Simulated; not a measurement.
# K3NaSe2O8: a single-point run

The task is a single point on K3NaSe2O8 that gives the gradients at the nuclei.

Method: DFT, PBE, plane-wave PAW, default files, scalar-relativistic.

## (1) The system as given

The structure is trigonal, space group P-3m1 (No. 164). Conventional cell: a = 5.906 Å, b = 5.906 Å, c = 7.552 Å, α = 90.00°, β = 90.00°, γ = 120.00°. K (site symmetry 3m) has 1 O at 2.56 Å as nearest neighbours. K (site symmetry -3m) is surrounded by 12 O at 2.97 to 3.41 Å. Na (site symmetry -3m) is surrounded by 6 O at 2.40 Å. Se (site symmetry 3m) is surrounded by 4 O at 1.61 to 1.63 Å. Around O (site symmetry 3m) lie 1 Se at 1.61 Å. O (site symmetry m) is surrounded by 1 Se at 1.63 Å.

Structure file:

```cif
data_structure
_symmetry_space_group_name_H-M 'P-3m1'
_symmetry_Int_Tables_number 164
_cell_length_a 5.9060
_cell_length_b 5.9060
_cell_length_c 7.5520
_cell_angle_alpha 90.000
_cell_angle_beta 90.000
_cell_angle_gamma 120.000
_cell_volume 228.13
loop_
_atom_site_label
_atom_site_type_symbol
_atom_site_symmetry_multiplicity
_atom_site_Wyckoff_symbol
_atom_site_fract_x
_atom_site_fract_y
_atom_site_fract_z
_atom_site_occupancy
K1 K 2 d 0.33333 0.66667 0.82400 1
K2 K 1 b 0.00000 0.00000 0.50000 1
Na1 Na 1 a 0.00000 0.00000 0.00000 1
Se1 Se 2 d 0.33333 0.66667 0.27241 1
O1 O 2 d 0.33333 0.66667 0.48520 1
O2 O 6 i 0.18425 0.36850 0.19650 1
```

## (2) The calculation

Contents of input.yaml:

```yaml
crystal:
  lattice:
    - [5.906001717, 0.0, 0.0]
    - [-2.9530008585, 5.1147475217, 0.0]
    - [0.0, 0.0, 7.552]
  atoms:
    - { symbol: K, position: [0.3333333333, 0.6666666667, 0.824] }
    - { symbol: K, position: [0.6666666667, 0.3333333333, 0.176] }
    - { symbol: K, position: [0.0, 0.0, 0.5] }
    - { symbol: Na, position: [0.0, 0.0, 0.0] }
    - { symbol: Se, position: [0.3333333333, 0.6666666667, 0.27241] }
    - { symbol: Se, position: [0.6666666667, 0.3333333333, 0.72759] }
    - { symbol: O, position: [0.3333333333, 0.6666666667, 0.4852] }
    - { symbol: O, position: [0.6666666667, 0.3333333333, 0.5148] }
    - { symbol: O, position: [0.18425, 0.3685, 0.1965] }
    - { symbol: O, position: [0.6315, 0.81575, 0.1965] }
    - { symbol: O, position: [0.18425, 0.81575, 0.1965] }
    - { symbol: O, position: [0.3685, 0.18425, 0.8035] }
    - { symbol: O, position: [0.81575, 0.6315, 0.8035] }
    - { symbol: O, position: [0.81575, 0.18425, 0.8035] }
kpoints:
  mp_grid: { grid: [5, 5, 3] }
scf:
  occupations: { method: fermi_dirac, width: 0.02 }
  mixing: { algorithm: anderson, beta: 0.005, ndim: 1 }
  max_iter: 80
hamiltonian:
  xc: pbe
  pseudopotentials: { kind: paw }
output:
  forces: true
  stress: true
  populations: true
  efg:
    quadrupole_moments_barn: { K: 0.0603, Na: 0.104, O: -0.02558 }
    contact_densities: true
```

Run with:

```console
$ dft run input.yaml --threads 1 --pin off --max-ram 2560MiB --backend cpu --events-out ev --progress --plain --runs-dir out
```

**Question.** How will this run end, and is anything wrong with its input?

This run ends as converged. That alone doesn't make the input a sound one.

Look at the input: scf.mixing.algorithm is anderson; scf.mixing.beta is 0.005; scf.mixing.ndim is 1. The risk: mixing too weak. The residual crept for many cycles and then fell at once, which so weak a step can't do by itself: the program changed its mixing. Several mixing settings were changed at once, so this run can't tell how much each is to blame.

To check: delete scf.mixing.algorithm, scf.mixing.beta and scf.mixing.ndim (the default then holds).

Run times: of two timed runs behind this (inputs of 14 atoms), the shorter took 17 s of wall time and the longer 82 s, on one thread of Arm Neoverse V2. The hosts were shared with other jobs. The program was a development build.
